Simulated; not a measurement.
Crystal: BaO2.

```
CELL_PARAMETERS angstrom
-1.90080 1.90080 3.38930
1.90080 -1.90080 3.38930
1.90080 1.90080 -3.38930
ATOMIC_POSITIONS crystal
Ba 0.00000 0.00000 0.00000
O 0.60930 0.60930 0.00000
O 0.39070 0.39070 0.00000
```

- Program: an electronic-structure code
- Task: relaxation of cell and atoms
- Functional: RPBE
- Dispersion: D3(BJ)
- Potentials or basis: built-in PAW
- Cutoff: 420 eV (not typed: the program's choice for these potentials)
- k mesh: 10 × 10 × 10
- Occupations: fermi-dirac, width 0.05 eV
- Spin: no spin polarisation

At the start: volume 16.33 Å³/atom.

Problem. Where does the relaxation end?

Solution. It ends after 8 steps and the volume is 14.39 Å³/atom (-11.9 %); space group I4/mmm (No. 139, to 0.05 Å).

Step by step:
```tsv
step	energy change (eV)	largest force (eV/Å)	volume (Å³)
1	0.0000	0.2381	48.98
2	-0.2195	0.1312	42.83
3	-0.2223	0.0668	43.51
4	-0.2230	0.1185	43.36
5	-0.2234	0.0000	43.33
6	-0.2150	0.0020	43.33
7	-0.2156	0.0008	43.17
8	-0.2152	0.0007	43.17
```

Final structure:
```
CELL_PARAMETERS angstrom
-1.81973 1.81973 3.25957
1.81973 -1.81973 3.25957
1.81973 1.81973 -3.25957
ATOMIC_POSITIONS crystal
Ba 0.00000 0.00000 0.00000
O 0.61308 0.61308 0.00000
O 0.38692 0.38692 0.00000
```

Caveat: the plane-wave basis is chosen anew once the cell has moved, so the energies of steps on either side of that aren't comparable; the pressure holds a Pulay correction of +0.5 GPa for the finite cutoff; the volume moved by -12 % from the deposited cell, more than functionals usually miss; the PAW data sets come from PBE, with cores solved anew for the run's functional, which leaves a small shift of forces and pressure.

Timing: a run of the RPBE+D3(BJ) cell relaxation behind this (3 atoms in its input) took 26 s of wall time on one thread of Intel Xeon at 2.3 GHz, with a peak memory of 0.41 GiB. Command: `dft run input.yaml --threads 1 --pin off --max-ram 3584MiB --backend cpu --events-out ev --progress --plain --runs-dir out`. The host was shared, and the program was a development build.
